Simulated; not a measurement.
# Mn2As (P4/nmm): reference runs

Reference runs on Mn2As: the cell as given.

Program: an electronic-structure code. These are calculated values, not measurements. Logs are shortened: lines on timing, memory, paths and dates and some standing lists are left out, and cuts for length are marked.

## Step 1: The structure

Symmetry: P4/nmm, No. 129, tetragonal system. The conventional cell has a = 3.769 Å, b = 3.769 Å, c = 6.278 Å, α = 90.00°, β = 90.00°, γ = 90.00°. As (site symmetry 4mm) is surrounded by 9 Mn at 2.51 to 2.70 Å. Mn (site symmetry 4mm) has 5 As at 2.54 to 2.70 Å and 4 Mn at 2.80 Å as nearest neighbours. Mn (site symmetry -4m2) is surrounded by 4 As at 2.51 Å and 8 Mn at 2.67 to 2.80 Å.

## Step 2: Single point, PBE, collinear spin, ferromagnetic start

File input.yaml:

```yaml
crystal:
  lattice:
    - [3.769, 0.0, 0.0]
    - [0.0, 3.769, 0.0]
    - [0.0, 0.0, 6.278]
  atoms:
    - { symbol: As, position: [0.0, 0.5, 0.735] }
    - { symbol: As, position: [0.5, 0.0, 0.265] }
    - { symbol: Mn, position: [0.0, 0.5, 0.33], spin: 4.0 }
    - { symbol: Mn, position: [0.5, 0.0, 0.67], spin: 4.0 }
    - { symbol: Mn, position: [0.5, 0.5, 0.0], spin: 4.0 }
    - { symbol: Mn, position: [0.0, 0.0, 0.0], spin: 4.0 }
hamiltonian:
  xc: pbe
  pseudopotentials: { kind: paw }
magnetization:
  spin_polarized: true
kpoints:
  mp_grid: { grid: [7, 7, 5] }
scf:
  occupations: { method: fermi_dirac, width: 0.05 }
output:
  forces: true
  stress: true
  eigenvalues: true
```

Potentials or basis: built-in PAW.

On the command line:

```console
$ dft run input.yaml --threads 2 --pin off --max-ram 5120MiB --backend cpu --events-out ev --progress --plain --runs-dir out
```

What it wrote:

```text
Warning: RAYON_NUM_THREADS=2 ignored (pool sized by the plan → 2); use --threads N
Engine: dft, aarch64-unknown-linux-gnu
Pseudopotentials: kind: paw
Pseudopotential: As, paw, valence charge 15, recommended cutoff 420 eV (normal), As.paw
Pseudopotential: Mn, paw, valence charge 15, recommended cutoff 420 eV (normal), Mn.paw
Functional definition: PBE
  parameter kappa = 0.804
  parameter beta = 0.06672455060314922
  exchange = pbe_x(kappa = kappa, mu = beta*pi^2/3)
  correlation = pbe_c(beta = beta)
Crystal: 6 atoms, lattice volume = 89.181 Å³
Basis set: ecut = 420 eV, 1733 PW (Γ), exchange–correlation on 54×54×90 points (8 copies of the dense FFT grid, shifted against one another)
Bands: 64, of which v1, the nominal top of the filled ones, is band 45 counted from 1 (44 counted from 0)
Symmetry: 16 space group operations
Space group: P4/nmm (ITA 129), of the structure as read, at distance tolerance 4.5e-5 Å
Magnetic group: BNS 129.411 (UNI 1071), of the structure as read, at distance tolerance 4.5e-5 Å
k-points: 30 of 245
Non-local potential: As, projectors of the file, l = 0: 2, l = 1: 2, l = 2: 3, l = 3: 1
Non-local potential: Mn, projectors of the file, l = 0: 3, l = 1: 2, l = 2: 3, l = 3: 1
PAW form: soft (Blöchl's): semilocal exchange-correlation on the pseudo side does not see the compensation charge
PAW one-centre angular grid: As, 590 points (default); XC on 64 Gauss nodes
PAW one-centre angular grid: Mn, 590 points (default); XC on 64 Gauss nodes
Initial density: superposition of atomic densities (chi_scale 0.1, normalization cell, long waves kept (reshape's long-wave potential 0.05 eV rms))
Starting moments: Σ|m| = 16 μB on 4 of 6 sites
Initial wavefunctions: pseudopotential atomic-orbital guess
Functional: x = pbe(κ = 0.804, μ = 0.2195149727645171), c = pbe(β = 0.06672455060314922)
SCF iter   1: F=—  HF=-25305.948740 eV  |F-HF|=—  |Δ(HF+E_count)|=         —  Δρ=9.90e-2 (↑6.88e-2 ↓9.90e-2)  dr2=8.90e0  dr2_m=5.05e0  M=11.418 μB ∫|m|=12.099 μB  β_m=0.30  ethr=3.10e-3  ⟨swp⟩=5.2  Hψ=12270  notcnv=0  defer=23
Mixer restart at iter 1: flushing history
preconditioner: auto → Kerker (q_TF=auto, 2.732 Å⁻¹)  [metal: Δε(μ)=0.004 eV  Ē_g=8.093 eV  σ=0.050 eV  W_gap=0.02  n_scr=36 (ndim 8)  ℏωp=24.2 eV  f_vac=0.000  D(μ)=6.67/eV (n_scr^D=66)]
spin=Collinear: Kerker preconditioning applied to the charge; magnetization (m = ρ↑ − ρ↓) channel mixes plain (no charge-response kernel on spin).
SCF iter   2: F=—  HF=-25307.403768 eV  |F-HF|=—  |Δ(HF+E_count)|=    1.46e0  Δρ=7.71e-2 (↑5.22e-2 ↓7.71e-2)  dr2=6.52e0  dr2_m=3.10e0  M=11.021 μB ∫|m|=11.752 μB  β_m=0.65  ethr=3.10e-3  ⟨swp⟩=2.0  Hψ=5114  notcnv=0  defer=394
SCF iter   3: F=—  HF=-25308.439432 eV  |F-HF|=—  |Δ(HF+E_count)|=    1.04e0  Δρ=2.25e-2 (↑2.25e-2 ↓7.97e-3)  dr2=1.36e0  dr2_m=7.11e-2  M=10.571 μB ∫|m|=11.370 μB  β_m=0.58  ethr=3.10e-3  ⟨swp⟩=3.0  Hψ=5889  notcnv=0  defer=394
SCF iter   4: F=—  HF=-25308.095825 eV  |F-HF|=—  |Δ(HF+E_count)|=   3.44e-1  Δρ=9.80e-3 (↑7.28e-3 ↓9.80e-3)  dr2=3.33e-1  dr2_m=3.13e-2  M=10.477 μB ∫|m|=11.241 μB  β_m=0.79  ethr=1.51e-3  ⟨swp⟩=2.6  Hψ=5848  notcnv=0  defer=423
SCF iter   5: F=—  HF=-25308.212908 eV  |F-HF|=—  |Δ(HF+E_count)|=   1.17e-1  Δρ=5.54e-3 (↑3.18e-3 ↓5.54e-3)  dr2=6.53e-2  dr2_m=2.88e-3  M=10.584 μB ∫|m|=11.332 μB  β_m=0.82  ethr=3.70e-4  ⟨swp⟩=2.6  Hψ=5472  notcnv=0  defer=423
SCF iter   6: F=—  HF=-25308.226479 eV  |F-HF|=—  |Δ(HF+E_count)|=         —  Δρ=4.51e-3 (↑4.51e-3 ↓2.34e-3)  dr2=1.09e-2  dr2_m=7.21e-3  M=10.589 μB ∫|m|=11.346 μB  β_m=0.82  ethr=7.26e-5  ⟨swp⟩=2.3  Hψ=6883  notcnv=0  defer=423
Mixer restart at iter 6: flushing history
SCF iter   7: F=—  HF=-25308.223058 eV  |F-HF|=—  |Δ(HF+E_count)|=   3.42e-3  Δρ=2.47e-3 (↑2.47e-3 ↓2.02e-3)  dr2=1.76e-2  dr2_m=1.87e-4  M=10.577 μB ∫|m|=11.329 μB  β_m=0.71  ethr=1.21e-5  ⟨swp⟩=2.2  Hψ=7308  notcnv=0  defer=405
SCF iter   8: F=—  HF=-25308.220869 eV  |F-HF|=—  |Δ(HF+E_count)|=   2.19e-3  Δρ=1.53e-3 (↑1.53e-3 ↓7.08e-4)  dr2=1.80e-3  dr2_m=6.91e-4  M=10.582 μB ∫|m|=11.338 μB  β_m=0.82  ethr=1.21e-5  ⟨swp⟩=2.0  Hψ=6949  notcnv=0  defer=403
SCF iter   9: F=—  HF=-25308.220698 eV  |F-HF|=—  |Δ(HF+E_count)|=   1.70e-4  Δρ=6.85e-4 (↑6.85e-4 ↓2.85e-4)  dr2=9.92e-4  dr2_m=4.88e-5  M=10.582 μB ∫|m|=11.340 μB  β_m=0.73  ethr=2.00e-6  ⟨swp⟩=2.0  Hψ=5804  notcnv=0  defer=403
[... 12 lines left out ...]
SCF iter   1: F=—  HF=-25308.220481 eV  |F-HF|=—  |Δ(HF+E_count)|=         —  Δρ=1.13e-6 (↑1.13e-6 ↓6.65e-7)  dr2=2.27e-9  dr2_m=1.29e-10  M=10.582 μB ∫|m|=11.338 μB  ethr=2.52e-12  ⟨swp⟩=1.0  Hψ=14878  notcnv=0
preconditioner: auto → Kerker (q_TF=auto, 2.732 Å⁻¹)  [metal: Δε(μ)=0.017 eV  Ē_g=8.106 eV  σ=0.050 eV  W_gap=0.08  n_scr=36 (ndim 8)  ℏωp=24.2 eV  f_vac=0.000  D(μ)=4.18/eV (n_scr^D=36)]
spin=Collinear: Kerker preconditioning applied to the charge; magnetization (m = ρ↑ − ρ↓) channel mixes plain (no charge-response kernel on spin).
SCF iter   2: F=—  HF=-25311.377144 eV  |F-HF|=—  |Δ(HF+E_count)|=    3.16e0  Δρ=1.52e-1 (↑1.52e-1 ↓1.46e-1)  dr2=1.06e2  dr2_m=1.63e-1  M=1.174 μB ∫|m|=7.017 μB  ethr=1.11e-6  ⟨swp⟩=1.8  Hψ=21253  notcnv=0
SCF iter   3: F=—  HF=-25308.730938 eV  |F-HF|=—  |Δ(HF+E_count)|=    2.65e0  Δρ=2.31e-2 (↑1.32e-2 ↓2.31e-2)  dr2=1.43e0  dr2_m=3.15e-2  M=-2.588 μB ∫|m|=11.873 μB  ethr=1.98e-5  ⟨swp⟩=1.9  Hψ=14101  notcnv=0
SCF iter   4: F=—  HF=-25308.623010 eV  |F-HF|=—  |Δ(HF+E_count)|=   1.08e-1  Δρ=3.41e-3 (↑2.76e-3 ↓3.41e-3)  dr2=7.81e-2  dr2_m=3.05e-4  M=-2.666 μB ∫|m|=12.142 μB  ethr=2.75e-6  ⟨swp⟩=1.8  Hψ=12397  notcnv=0
SCF iter   5: F=—  HF=-25308.617248 eV  |F-HF|=—  |Δ(HF+E_count)|=   5.76e-3  Δρ=3.45e-4 (↑3.35e-4 ↓3.45e-4)  dr2=8.04e-4  dr2_m=6.68e-6  M=-2.690 μB ∫|m|=12.164 μB  ethr=1.11e-6  ⟨swp⟩=1.1  Hψ=10037  notcnv=0
SCF iter   6: F=—  HF=-25308.617202 eV  |F-HF|=—  |Δ(HF+E_count)|=   4.56e-5  Δρ=4.40e-5 (↑4.40e-5 ↓3.86e-5)  dr2=8.33e-6  dr2_m=5.93e-8  M=-2.691 μB ∫|m|=12.167 μB  ethr=9.69e-7  ⟨swp⟩=1.0  Hψ=7920  notcnv=0
SCF iter   7: F=-25308.617202 eV  HF=-25308.617202 eV  |F-HF|=9.51e-9  |Δ(HF+E_count)|=   4.35e-7  Δρ=2.42e-6 (↑2.12e-6 ↓2.42e-6)  dr2=9.10e-9  dr2_m=1.33e-9  M=-2.691 μB ∫|m|=12.167 μB  ethr=1.11e-10  ⟨swp⟩=2.0  Hψ=10603  notcnv=0
this SCF's setup event announced max_iter 8: a cap that the engine derives, which gives way to 185 iterations because this look along open shells stands lower than the state that it set out from. From here on the SCF can send more iterations than it announced.
SCF iter   8: F=-25308.617202 eV  HF=-25308.617202 eV  |F-HF|=9.63e-9  |Δ(HF+E_count)|=  1.09e-11  Δρ=2.43e-6 (↑2.13e-6 ↓2.43e-6)  dr2=9.21e-9  dr2_m=1.33e-9  M=-2.691 μB ∫|m|=12.167 μB  ethr=1.01e-11  ⟨swp⟩=1.9  Hψ=11611  notcnv=0
SCF 2 converged in 8 iterations: F = -25308.617202 eV  dr2 = 9.21e-9
iter 1 solved again at ethr=1.02e-11 eV; its pass at ethr=3.10e-3 eV (dr2=9.21e-9 eV) is discarded
SCF iter   1: F=—  HF=-25308.617202 eV  |F-HF|=—  |Δ(HF+E_count)|=         —  Δρ=2.43e-6 (↑2.12e-6 ↓2.43e-6)  dr2=9.20e-9  dr2_m=1.33e-9  M=-2.691 μB ∫|m|=12.167 μB  β_m=0.30  ethr=1.02e-11  ⟨swp⟩=1.7  Hψ=11488  notcnv=0
preconditioner: auto → Kerker (q_TF=auto, 2.732 Å⁻¹)  [metal: Δε(μ)=0.040 eV  Ē_g=8.181 eV  σ=0.050 eV  W_gap=0.19  n_scr=36 (ndim 8)  ℏωp=24.2 eV  f_vac=0.000  D(μ)=3.25/eV (n_scr^D=28)]
spin=Collinear: Kerker preconditioning applied to the charge; magnetization (m = ρ↑ − ρ↓) channel mixes plain (no charge-response kernel on spin).
SCF iter   2: F=-25308.617202 eV  HF=-25308.617202 eV  |F-HF|=2.28e-8  |Δ(HF+E_count)|=  9.13e-10  Δρ=2.14e-6 (↑2.14e-6 ↓1.19e-6)  dr2=2.49e-8  dr2_m=7.79e-10  M=-2.691 μB ∫|m|=12.167 μB  ethr=1.02e-11  ⟨swp⟩=5.2  Hψ=12166  notcnv=0
SCF 3 converged in 2 iterations: F = -25308.617202 eV  dr2 = 2.49e-8
SCF converged after 2 iterations
Magnetization: -2.6908 μB (43.6546 up, 46.3454 down)
Absolute magnetization: 12.1719 μB (∫|ρ↑−ρ↓|, with the PAW one-centre terms)
Spin contamination: 4.2830 ħ² per cell (⟨S²⟩ above its minimum at these occupations)
Per-site moments (μB) at R_I (Å): [(-0.015504242829612899, 1.03693820719659), (-0.015504242829613601, 1.03693820719659), (-3.443070988262761, 1.048818375), (-3.44307098826276, 1.0488183750000002), (2.1886277320124403, 1.03693820719659), (2.188627732012441, 1.03693820719659)]
Free energy (F): -25308.617202 eV
Harris-Foulkes:  -25308.617202 eV  (|F-HF|=2.28e-8)
Internal energy: -25308.589728 eV  (E = F + TS)
E sigma→0 (E₀):  -25308.603465 eV
Entropy (-TS):   -0.027474 eV (-4.579 meV/atom)
Fermi energy:    15.231270 eV
--- Per-component energies (eV) ---
  E_band       = -1264.368482
  E_kinetic    = 1426.657643
  E_local      = -10701.122713  (includes V_loc(G=0)·N_el)
  E_nonlocal   = -356.667296
  E_hartree    = 4930.449892
  E_xc         = -611.606589
  E_vxc        = -738.816008  (∫ρ·V_xc dr)
  E_paw        = -8885.826366  (= ΣΔE_a)
  E_vpaw       = -755.324308  (= ΣTr[D̂ρ^β])
  E_aug_tail   = -0.000019  (compensation charges beyond the density's cutoff)
  E_ewald      = -11110.474279
  E_smearing   = -0.027474  (= −TS)
  E_closure    = 0.000000  (closes the sum)
  Σ components = -25308.617202   (vs F -25308.617202, Δ=0.00e0)
--- Forces (eV/Å), atoms counted from 1 ---
  atom   1  As     0.00000000     0.00000000    -0.03652919
  atom   2  As     0.00000000     0.00000000     0.03652919
  atom   3  Mn     0.00000000     0.00000000    -0.29846952
  atom   4  Mn     0.00000000     0.00000000     0.29846952
  atom   5  Mn     0.00000000     0.00000000     0.00000000
  atom   6  Mn     0.00000000     0.00000000     0.00000000
  max |Σ_I F_I| component: 5.55e-17 eV/Å
--- Stress (GPa, compression-positive) ---
       -6.007027       0.000000       0.000000
        0.000000      -6.007027       0.000000
        0.000000       0.000000      -5.751545
  P = ⅓ Tr σ = -5.9219 GPa (-59.219 kbar)
--- Band table (eV; the first three rows and the last of 60) ---
  k-point 0 ↑: bands = ["-64.9617", "-64.9199", "-62.0006", "-61.9992", "-33.8678", "-33.8244", "-33.7247", "-33.7247", "-33.5501", "-33.5501", "-30.8916", "-30.8805", "-30.8044", "-30.8044", "-30.7975", "-30.7975", "-20.5531", "-20.5515", "-20.5483", "-20.5478", "-20.5398", "-20.5398", "-20.5395", "-20.5395", "-20.5357", "-20.5353", "2.1816", "3.5621", "8.7565", "10.7080", "11.1876", "11.1876", "12.3427", "12.7299", "12.7299", "12.8428", "12.8626", "13.4327", "14.2479", "14.2479", "14.6517", "15.2847", "15.5420", "15.5420", "15.6444", "15.8354", "15.8623", "15.9783", "16.1703", "16.4974", "16.4974", "17.1503", "17.3751", "17.3751", "18.1250", "19.4855", "22.0372", "22.0372", "22.2409", "22.5071", "23.9276", "24.4222", "25.1727", "26.1207"]
  k-point 1 ↑: bands = ["-64.9617", "-64.9199", "-62.0006", "-61.9992", "-33.8678", "-33.8244", "-33.7247", "-33.7247", "-33.5501", "-33.5501", "-30.8911", "-30.8810", "-30.8045", "-30.8045", "-30.7974", "-30.7974", "-20.5530", "-20.5516", "-20.5482", "-20.5478", "-20.5401", "-20.5401", "-20.5392", "-20.5392", "-20.5357", "-20.5353", "2.2884", "3.3962", "8.9350", "10.5297", "11.1830", "11.1830", "12.3449", "12.7872", "12.7872", "12.8714", "12.9408", "13.3648", "14.2096", "14.2096", "14.6483", "14.8749", "15.3109", "15.3109", "15.7889", "15.9733", "15.9783", "16.0407", "16.2154", "16.6772", "16.6772", "17.4212", "17.4811", "17.4811", "18.2164", "19.3492", "22.0736", "22.0736", "22.2419", "22.4672", "22.5738", "24.4220", "25.4603", "25.9855"]
  k-point 2 ↑: bands = ["-64.9617", "-64.9199", "-62.0007", "-61.9991", "-33.8678", "-33.8244", "-33.7247", "-33.7247", "-33.5501", "-33.5501", "-30.8902", "-30.8818", "-30.8047", "-30.8047", "-30.7973", "-30.7973", "-20.5529", "-20.5518", "-20.5481", "-20.5479", "-20.5403", "-20.5403", "-20.5390", "-20.5390", "-20.5356", "-20.5352", "2.5853", "3.0085", "9.4038", "10.0165", "11.1761", "11.1761", "12.3485", "12.8893", "12.8893", "13.0006", "13.1025", "13.3071", "14.1583", "14.1583", "14.4341", "14.6603", "14.9924", "14.9924", "15.7295", "15.9783", "16.1513", "16.2306", "16.2725", "16.9832", "16.9832", "17.5459", "17.5459", "17.8313", "18.7092", "19.0773", "21.3702", "22.2442", "22.2527", "22.2527", "22.4102", "23.6428", "24.8783", "24.8783"]
  k-point 29 ↓: bands = ["-65.7853", "-65.7853", "-62.5257", "-62.5234", "-34.5507", "-34.5506", "-34.5439", "-34.5429", "-34.5417", "-34.5407", "-31.4530", "-31.4436", "-31.3570", "-31.3547", "-31.2279", "-31.2182", "-20.5568", "-20.5568", "-20.5487", "-20.5487", "-20.5450", "-20.5450", "-20.5441", "-20.5441", "-20.5436", "-20.5436", "3.9659", "3.9967", "9.4686", "9.7134", "10.2982", "10.6219", "11.0598", "11.1507", "12.2436", "12.3033", "12.9784", "13.0601", "13.1461", "13.1975", "13.2310", "13.4333", "13.9937", "14.0087", "14.2537", "14.3483", "14.5344", "14.5500", "16.2335", "16.2650", "16.5781", "16.5848", "17.5770", "17.5824", "19.1858", "19.5775", "20.6395", "21.2759", "21.4194", "22.0820", "22.7841", "23.4979", "27.6072", "27.8188"]
```

Run time: 1.9 min. Hardware: 2 threads of Arm Neoverse V1, shared host; peak memory 1.2 GiB.

What came out:

| Quantity | Value |
| --- | --- |
| Free energy | -25308.6172 eV |
| Pressure | -5.9 GPa |
| Largest force | 0.298 eV/Å |
| Band gap on the k mesh | none (metal or under the smearing width) |
| Net moment | -2.69 μB per cell |
| Absolute moment | 12.17 μB per cell |
| Site moments | As -0.02; Mn -3.44, +2.19 μB |

Forces on the atoms (eV/Å):
```
As   0.000  0.000 -0.037
As   0.000  0.000  0.037
Mn   0.000  0.000 -0.298
Mn   0.000  0.000  0.298
Mn   0.000  0.000  0.000
Mn   0.000  0.000  0.000
```

Caveat: only a ferromagnetic start was run, and an antiferromagnetic order may lie lower in energy; the starting moments weren't kept.
